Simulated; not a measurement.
# NaH2N — Na-23 NMR of the central transition

Cell: a Materials Project structure (computed, not necessarily an observed phase).

```cif
data_NaH2N
_symmetry_space_group_name_H-M 'Fddd:1'
_symmetry_Int_Tables_number 70
_cell_length_a 7.8110
_cell_length_b 9.0005
_cell_length_c 10.1430
_cell_angle_alpha 90.000
_cell_angle_beta 90.000
_cell_angle_gamma 90.000
loop_
_atom_site_label
_atom_site_type_symbol
_atom_site_symmetry_multiplicity
_atom_site_Wyckoff_symbol
_atom_site_fract_x
_atom_site_fract_y
_atom_site_fract_z
Na Na 16 g 0.2500 0.2500 0.3968
H H 32 h 0.5747 0.7157 0.6782
N N 16 e 0.4913 0.2500 0.2500
```

One atom of each set is listed; the run and its k-mesh use a cell of 16 atoms with edges of 6.78, 6.40, 5.96 Å.

Level of theory: DFT, PBE, plane waves and PAW, scalar-relativistic, 420 eV cutoff, Γ-centred 6×6×6 k-points, Fermi–Dirac smearing 0.02 eV.

Na-23 has I = 3/2 and Q = 104.0 mb (Pyykkö 2018); at 16.4 T its Larmor frequency is ν₀ = 184.8 MHz. Only the quadrupole interaction is simulated: positions count from each site's isotropic chemical shift, and J coupling is left out, as are shift anisotropy and dipolar coupling, which fast spinning averages.

Problem. Simulate the second-order pattern (fast magic-angle spinning, Gaussian broadening 0.1 kHz) of site Na (4 N at 2.40–2.48 Å).

Solution. The calculation gives C_Q = -2.57 MHz and η = 0.49, so ν_Q = 1.28 MHz and the centre of gravity lies at -5.21 ppm (-0.962 kHz).

| offset (kHz) | height |
| --- | --- |
| -2.432 | 0 |
| -2.352 | 2 |
| -2.272 | 7 |
| -2.191 | 9 |
| -2.111 | 9 |
| -2.031 | 9 |
| -1.951 | 10 |
| -1.871 | 13 |
| -1.790 | 25 |
| -1.710 | 32 |
| -1.630 | 34 |
| -1.550 | 37 |
| -1.470 | 42 |
| -1.389 | 51 |
| -1.309 | 81 |
| -1.229 | 100 |
| -1.149 | 80 |
| -1.069 | 72 |
| -0.988 | 71 |
| -0.908 | 72 |
| -0.828 | 78 |
| -0.748 | 94 |
| -0.668 | 93 |
| -0.587 | 73 |
| -0.507 | 63 |
| -0.427 | 56 |
| -0.347 | 52 |
| -0.267 | 48 |
| -0.186 | 44 |
| -0.106 | 30 |
| -0.026 | 5 |
| 0.054 | 0 |

The run took 29 s of wall time (29 s of CPU time) and 0.57 GiB at its peak, on 1 thread of Arm Neoverse V1 (aarch64; 8 cores open to the job, memory cap 2.5 GiB, no GPU), a shared host with a load of 0.6 a core.
